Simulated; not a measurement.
# How much do the gradients of Li2O with sulfur replacing O depend on the method?

Cell: a supercell of Li2O (antifluorite type, Fm-3m) built from a refined structure from the COD, with the ions relaxed around the defect (PBE).

```cif
data_Li16SO7
_symmetry_space_group_name_H-M 'Fm-3m'
_symmetry_Int_Tables_number 225
_cell_length_a 9.2200
_cell_length_b 9.2200
_cell_length_c 9.2200
_cell_angle_alpha 90.000
_cell_angle_beta 90.000
_cell_angle_gamma 90.000
loop_
_atom_site_label
_atom_site_type_symbol
_atom_site_symmetry_multiplicity
_atom_site_Wyckoff_symbol
_atom_site_fract_x
_atom_site_fract_y
_atom_site_fract_z
Li1 Li 32 f 0.1357 0.1357 0.1357
Li4 Li 32 f 0.6224 0.3776 0.3776
S S 4 a 0.0000 0.0000 0.0000
O18 O 24 d 0.2500 0.2500 0.0000
O24 O 4 b 0.5000 0.5000 0.5000
```

One atom of each set is listed; the run and its k-mesh use a cell of 24 atoms with edges of 6.52, 6.52, 6.52 Å.

First run. The numbers come from a DFT calculation (PBE, plane waves and PAW, scalar-relativistic, 420 eV cutoff, Γ-centred 4×4×4 k-points, Fermi–Dirac smearing 0.01 eV).

| site | V_zz (10²¹ V/m²) | η |
| --- | --- | --- |
| Li1 | 0.14 | 0.00 |
| S | 0.00 | – |
| O18 | -2.24 | 0.29 |

Second run. The same atoms and settings, except that the functional is r2SCAN and the cutoff is 500 eV.

(1) Given the first result, estimate the second.

Answers

(1) 

```tsv
site	V_zz	η	change of V_zz
Li1	0.15	0.00	+0.01
S	0.00	–	0.00
O18	-2.35	0.26	-0.11
```

The largest change of V_zz is on O18, from -2.24 to -2.35. In per cent, |V_zz| changes by +5 on O (all sites that start above 0.5). Other sites with |V_zz| of 0.02 or less aren't listed.

The defect repeats with the cell of 24 atoms, so it feels its images: sites between two images don't show the values beside a lone defect, and zeros or small values of η there can come from the images' arrangement. The relaxation keeps the site symmetry m-3m of the start, so the impurity can't leave its site; a start off the site could end lower. With these PAW files V_zz is typically within 2 to 3 % of all-electron values, but misses above 10 % occur on Li.
For the first run: The cell keeps the host's lattice, where the PBE pressure is 9 GPa.
For the second run: The cell keeps the host's lattice, where the r2SCAN pressure is 7 GPa.

Of two timed runs behind this (inputs of 24 atoms), the shorter took 24 s of wall time and the longer 30 s, on one thread of Intel Xeon Platinum 8488C (Sapphire Rapids). Launch command: `dft run input.yaml --threads 1 --pin off --max-ram 2560MiB --backend cpu --events-out ev --progress --plain --runs-dir out`. The machines were shared with other jobs. The program was a development build.
